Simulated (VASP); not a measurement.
Crystal: MgTe.

```
Te Mg
1.0
     4.52000    0.00000    0.00000
    -2.26000    3.91443    0.00000
     0.00000    0.00000    7.33000
Te Mg
2 2
Direct
  0.66667 0.33333 0.88500
  0.33333 0.66667 0.38500
  0.66667 0.33333 0.50000
  0.33333 0.66667 0.00000
```

- Program: VASP 6.6.1
- Task: relaxation of cell and atoms
- Functional: revPBE
- Potentials or basis: VASP PAW PBE potentials, release 64 (Te, Mg)
- Cutoff: 600 eV
- k mesh: 7 × 7 × 4
- Occupations: fermi-dirac, width 0.05 eV
- Spin: no spin polarisation

At the start: pressure 3.3 GPa; volume 32.42 Å³/atom.

Question: How do energy, volume and symmetry change on relaxing?

Answer: Over 9 steps the energy falls by 31.4 meV/atom and the volume is 35.33 Å³/atom (+9.0 %); space group P6_3mc (No. 186, to 0.05 Å).

The path:
```csv
step,energy change (eV),largest force (eV/Å),pressure (GPa),volume (Å³)
1,0.0000,0.2374,3.34,129.69
2,-0.1206,0.0562,-0.34,142.80
3,-0.1220,0.0709,-0.02,141.36
4,-0.1220,0.0684,-0.06,141.60
5,-0.1230,0.0522,-0.05,141.55
6,-0.1248,0.0017,-0.01,141.39
7,-0.1250,0.0231,0.01,141.32
8,-0.1257,0.0052,0.01,141.32
9,-0.1257,0.0010,0.01,141.32
```

Final structure:
```cif
data_structure
_symmetry_space_group_name_H-M 'P 1'
_symmetry_Int_Tables_number 1
_cell_length_a 4.6465
_cell_length_b 4.6465
_cell_length_c 7.5581
_cell_angle_alpha 90.000
_cell_angle_beta 90.000
_cell_angle_gamma 120.000
_cell_volume 141.32
loop_
_atom_site_label
_atom_site_type_symbol
_atom_site_fract_x
_atom_site_fract_y
_atom_site_fract_z
_atom_site_occupancy
Te1 Te 0.66667 0.33333 0.88076 1
Te2 Te 0.33333 0.66667 0.38076 1
Mg1 Mg 0.66667 0.33333 0.50424 1
Mg2 Mg 0.33333 0.66667 0.00424 1
```

Caveat: the PAW data sets were made with another functional, which shifts forces and pressure a little.

Timing: the revPBE cell relaxation behind this (4 atoms in its input) took 5.7 min on one MPI rank of Intel Xeon Platinum 8488C (Sapphire Rapids). Launch command: `mpirun -np 1 vasp_std > vasp.out`. The host was shared with other jobs, which can slow a run.
